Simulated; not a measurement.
# AlPt3: further runs on the relaxed cell, part 2 of 2

The task, for AlPt3: see whether it has a gap, which orbitals make up the states near it and how charge is shared, compare with the cell as listed and measure the bulk modulus from energies at several volumes.

DFT PBE, scalar-relativistic, plane waves, PAW.

### Step 8. Point at V/V0 = 0.91

input.yaml

```yaml
crystal:
  lattice:
    - [3.7980359074, 0.0, 0.0]
    - [0.0, 3.7980359074, 0.0]
    - [0.0, 0.0, 3.7980359074]
  atoms:
    - { symbol: Al, position: [0.0, 0.0, 0.0] }
    - { symbol: Pt, position: [0.0, 0.5, 0.5] }
    - { symbol: Pt, position: [0.5, 0.5, 0.0] }
    - { symbol: Pt, position: [0.5, 0.0, 0.5] }
basis:
  ecutwfc: 420
kpoints:
  mp_grid: { grid: [12, 12, 12] }
hamiltonian:
  xc: pbe
scf:
  occupations: { method: gaussian, width: 0.1 }
output:
  forces: true
  stress: true
  eigenvalues: true
```

Launch:

```console
dft run input.yaml --threads 1 --pin off --max-ram 2560MiB --backend cpu --events-out ev --progress --plain --runs-dir out
```

The program printed (excerpt; [...] marks lines left out):

```text
Warning: RAYON_NUM_THREADS=1 ignored (pool sized by the plan → 1); use --threads N
[...]
Pseudopotentials: kind: paw
Pseudopotential: Al, paw, valence charge 3, recommended cutoff 420 eV (normal), Al.paw
Pseudopotential: Pt, paw, valence charge 18, recommended cutoff 420 eV (normal), Pt.paw
Functional definition: PBE
[...]
Crystal: 4 atoms, lattice volume = 54.787 Å³
Basis set: ecut = 420 eV, 1045 PW (Γ), exchange–correlation on 54×54×54 points (8 copies of the dense FFT grid, shifted against one another)
Bands: 35, of which v1, the nominal top of the filled ones, is band 29 counted from 1 (28 counted from 0)
Symmetry: 48 space group operations
Space group: Pm-3m (ITA 221), of the structure as read, at distance tolerance 3.8e-5 Å
k-points: 84 of 1728
[...]
SCF iter   1: F=—  HF=-38108.872682 eV  |F-HF|=—  |Δ(HF+E_count)|=         —  Δρ=8.84e-3  dr2=4.08e-2  ethr=1.77e-3  ⟨swp⟩=6.1  Hψ=11350  notcnv=0
[...]
SCF iter   6: F=-38108.865349 eV  HF=-38108.865349 eV  |F-HF|=9.44e-9  |Δ(HF+E_count)|=   1.91e-7  Δρ=7.86e-6  dr2=2.66e-8  ethr=1.75e-10  ⟨swp⟩=7.7  Hψ=11803  notcnv=0
[...]
SCF converged after 6 iterations
Free energy (F): -38108.865349 eV
[...]
E sigma→0 (E₀):  -38108.857701 eV
Entropy (-TS):   -0.015295 eV (-3.824 meV/atom)
Fermi energy:    22.180082 eV
[...]
--- Forces (eV/Å), atoms counted from 1 ---
  atom   1  Al    -0.00000000     0.00000000    -0.00000000
  atom   2  Pt     0.00000000    -0.00000000    -0.00000000
  atom   3  Pt     0.00000000    -0.00000000     0.00000000
  atom   4  Pt     0.00000000    -0.00000000    -0.00000000
[...]
--- Stress (GPa, compression-positive) ---
       26.921330       0.000000       0.000000
        0.000000      26.921330      -0.000000
        0.000000       0.000000      26.921330
  P = ⅓ Tr σ = 26.9213 GPa (269.213 kbar)
--- Band table (eV; the first three rows and the last of 84) ---
[...]
```

It took 3.8 s on 1 thread of Intel Xeon Platinum 8559C (Emerald Rapids), shared host; peak memory 0.44 GiB.

### Step 9. Point at V/V0 = 1.10

input.yaml, as its differences from that of step 8:

```diff
@@ -2,5 +2,5 @@
   lattice:
-    - [3.7980359074, 0.0, 0.0]
-    - [0.0, 3.7980359074, 0.0]
-    - [0.0, 0.0, 3.7980359074]
+    - [4.0458473917, 0.0, 0.0]
+    - [0.0, 4.0458473917, 0.0]
+    - [0.0, 0.0, 4.0458473917]
   atoms:
```

Launch:

```console
dft run input.yaml --threads 1 --pin off --max-ram 2560MiB --backend cpu --events-out ev --progress --plain --runs-dir out
```

The program printed (excerpt; [...] marks lines left out):

```text
Warning: RAYON_NUM_THREADS=1 ignored (pool sized by the plan → 1); use --threads N
[...]
Pseudopotentials: kind: paw
Pseudopotential: Al, paw, valence charge 3, recommended cutoff 420 eV (normal), Al.paw
Pseudopotential: Pt, paw, valence charge 18, recommended cutoff 420 eV (normal), Pt.paw
Functional definition: PBE
[...]
Crystal: 4 atoms, lattice volume = 66.226 Å³
Basis set: ecut = 420 eV, 1309 PW (Γ), exchange–correlation on 60×60×60 points (8 copies of the dense FFT grid, shifted against one another)
Bands: 35, of which v1, the nominal top of the filled ones, is band 29 counted from 1 (28 counted from 0)
Symmetry: 48 space group operations
Space group: Pm-3m (ITA 221), of the structure as read, at distance tolerance 4.0e-5 Å
k-points: 84 of 1728
[...]
SCF iter   1: F=—  HF=-38108.932817 eV  |F-HF|=—  |Δ(HF+E_count)|=         —  Δρ=5.78e-3  dr2=1.68e-2  ethr=1.77e-3  ⟨swp⟩=5.6  Hψ=10453  notcnv=0
[...]
SCF iter   6: F=-38108.932914 eV  HF=-38108.932914 eV  |F-HF|=8.23e-9  |Δ(HF+E_count)|=   4.25e-8  Δρ=5.65e-6  dr2=2.22e-8  ethr=1.75e-10  ⟨swp⟩=6.9  Hψ=11286  notcnv=0
[...]
SCF converged after 6 iterations
Free energy (F): -38108.932914 eV
[...]
E sigma→0 (E₀):  -38108.923224 eV
Entropy (-TS):   -0.019381 eV (-4.845 meV/atom)
Fermi energy:    17.267273 eV
[...]
--- Forces (eV/Å), atoms counted from 1 ---
  atom   1  Al    -0.00000000     0.00000000     0.00000000
  atom   2  Pt     0.00000000     0.00000000     0.00000000
  atom   3  Pt     0.00000000     0.00000000    -0.00000000
  atom   4  Pt     0.00000000    -0.00000000     0.00000000
[...]
--- Stress (GPa, compression-positive) ---
      -16.678811       0.000000       0.000000
        0.000000     -16.678811       0.000000
        0.000000       0.000000     -16.678811
  P = ⅓ Tr σ = -16.6788 GPa (-166.788 kbar)
--- Band table (eV; the first three rows and the last of 84) ---
[...]
```

Wall time 4.4 s (1 thread of Intel Xeon Platinum 8559C (Emerald Rapids), shared host); peak memory 0.47 GiB.

### Step 10. Point at V/V0 = 0.88

input.yaml, as its differences from that of step 9:

```diff
@@ -2,5 +2,5 @@
   lattice:
-    - [4.0458473917, 0.0, 0.0]
-    - [0.0, 4.0458473917, 0.0]
-    - [0.0, 0.0, 4.0458473917]
+    - [3.7558320152, 0.0, 0.0]
+    - [0.0, 3.7558320152, 0.0]
+    - [0.0, 0.0, 3.7558320152]
   atoms:
```

Launch:

```console
dft run input.yaml --threads 1 --pin off --max-ram 2560MiB --backend cpu --events-out ev --progress --plain --runs-dir out
```

The program printed (excerpt; [...] marks lines left out):

```text
[...]
SCF converged after 6 iterations
Free energy (F): -38108.491903 eV
[...]
E sigma→0 (E₀):  -38108.484688 eV
Entropy (-TS):   -0.014430 eV (-3.607 meV/atom)
Fermi energy:    23.151048 eV
[...]
--- Forces (eV/Å), atoms counted from 1 ---
  atom   1  Al    -0.00000000    -0.00000000     0.00000000
  atom   2  Pt     0.00000000     0.00000000     0.00000000
  atom   3  Pt     0.00000000    -0.00000000     0.00000000
  atom   4  Pt    -0.00000000    -0.00000000    -0.00000000
[...]
--- Stress (GPa, compression-positive) ---
       39.729335       0.000000       0.000000
        0.000000      39.729335       0.000000
        0.000000       0.000000      39.729335
  P = ⅓ Tr σ = 39.7293 GPa (397.293 kbar)
--- Band table (eV; the first three rows and the last of 84) ---
[...]
```

Wall time 3.7 s (1 thread of Intel Xeon Platinum 8559C (Emerald Rapids), shared host); peak memory 0.44 GiB.

### Step 11. Fit of the equation of state

```tsv
volume (Å³/atom)	energy above the lowest point (meV/atom)	pressure (GPa)	gap on the mesh (eV)
13.245	196.4	39.73	0.00
13.697	103.2	26.92	0.00
14.148	42.9	16.26	0.00
14.600	10.0	7.38	0.00
15.051	0.0	0.00	0.00
15.503	9.0	-6.14	0.00
15.954	33.8	-11.23	0.00
16.556	86.8	-16.68	0.00
```

### Step 12. What came out

This closing draws on all 2 parts.

| quantity | value |
| --- | --- |
| gap | none (metal) |
| states at the Fermi level | 3.05 per eV per cell |
| Bader charges | Al +2.03, Pt -0.68 e |
| listed cell | 5.4 meV/atom above the relaxed cell, 5.4 GPa, gap none (metal) |
| equilibrium volume of the fit | 15.05 Å³/atom |
| bulk modulus | 224 GPa |
| its pressure derivative | 5.1 |

It comes out metallic. Of the projected weight within 0.25 eV of the Fermi level, the largest part is Pt 5d (87 %). Bader charges reach 2.0 e, so charge transfer in this metal is strong. The listed cell costs 5.4 meV/atom and carries a pressure of 5.4 GPa at this level. The fit puts the minimum at 15.05 Å³/atom with B = 224 GPa and B' = 5.1. Spin-orbit coupling is left out, which matters for the bands of Pt.
